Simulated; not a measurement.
**Strain response of SrC2**

These are results of DFT PBEsol, scalar-relativistic, plane waves, PAW, not measurements. Run with 420 eV cutoff, 8×8×4 k-mesh, Gaussian smearing of 0.02 eV, no spin polarisation.

Starting point, cell and atoms relaxed:

```
CELL_PARAMETERS angstrom
4.05003 0.00000 0.00000
0.00000 4.05003 0.00000
0.00000 0.00000 6.74428
ATOMIC_POSITIONS crystal
Sr 0.00000 0.00000 0.00000
Sr 0.50000 0.50000 0.50000
C 0.00000 0.00000 0.40658
C 0.50000 0.50000 0.09342
C 0.50000 0.50000 0.90658
C 0.00000 0.00000 0.59342
```

Deformation: biaxial strain in the a-b plane, with the length and tilt of c and the atoms relaxed, all within the symmetry that the strain leaves. Energies are extrapolated to zero smearing. Stress is positive in compression, on the Cartesian axes of the cell above. Gaps are Kohn–Sham gaps over the whole zone.

```tsv
strain (%)	ΔE (meV/atom)	a (Å)	b (Å)	c (Å)	σxx (GPa)	σyy (GPa)	σzz (GPa)	gap (eV)
-6.0	62.1	3.807	3.807	6.811	10.60	10.60	0.00	0.88
-4.0	25.5	3.888	3.888	6.788	6.18	6.18	0.00	1.08
-2.0	5.9	3.969	3.969	6.766	2.71	2.71	0.00	1.25
+0.0	0.0	4.050	4.050	6.744	0.00	0.00	0.00	1.42
+2.0	5.1	4.131	4.131	6.723	-2.10	-2.10	0.00	1.56
+4.0	18.9	4.212	4.212	6.703	-3.69	-3.69	0.00	1.69
+6.0	39.6	4.293	4.293	6.683	-4.88	-4.88	0.00	1.82
```

Timing: 14 of the runs behind this (inputs of 6 atoms) took 2.8 to 56 s of wall time each (median 17 s), on one thread of AMD EPYC 9R45 (Zen 5) or Arm Neoverse V2. Of these: PBEsol single point, 2.8 s; PBEsol cell relaxation (6 runs), 41 to 56 s each. The times give a sense of scale, and aren't a controlled comparison. The hosts were shared with other jobs. The program was a development build.
